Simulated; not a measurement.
## (In,Al) mixing in the structure of InAs

All numbers below come from an electronic-structure code, DFT PBE, scalar-relativistic, plane waves, PAW. (420 eV cutoff, 10×10×10 k-mesh, Gaussian smearing of 0.10 eV, no spin polarisation)

The relaxed crystal:

```yaml
crystal:
  lattice:
    - [0.00000, 3.09420, -3.09420]
    - [-6.18840, 0.00000, 0.00000]
    - [3.09420, 3.09420, 6.18840]
  atoms:
    - { symbol: In, position: [0.50000, 0.75000, 0.00000] }
    - { symbol: In, position: [0.16667, 0.41667, 0.33333] }
    - { symbol: In, position: [0.83333, 0.08333, 0.66667] }
    - { symbol: As, position: [0.33333, 0.33333, 0.66667] }
    - { symbol: As, position: [0.00000, 0.00000, 0.00000] }
    - { symbol: As, position: [0.66667, 0.66667, 0.33333] }
```

Al takes some of the 3 In sites (atoms counted from 1 in the order above); cell and atoms are relaxed within the symmetry of each ordered start. The mixing energy is per mixed site over the two end members in this structure and cell, which needn't be the stable phases, so a gain doesn't show that the mixture is stable. These are small ordered cells, not random alloys. Gaps are Kohn–Sham gaps over the whole zone.

```tsv
x(Al)	sites with Al	ΔH_mix (meV/site)	V (Å³/atom)	excess V (%)	space group	gap (eV)
0.000	none	0.0	29.62	0.00	F-43m (216)	metal
0.333	1	16.9	27.34	-0.93	Imm2 (44)	0.13
0.667	2 3	14.6	25.29	-1.05	Imm2 (44)	0.88
1.000	all	0.0	23.53	0.00	F-43m (216)	1.51
```

Cost: 4 runs of about 11 core-minutes in all, on Intel Xeon 6975P-C (Granite Rapids) (shared hosts).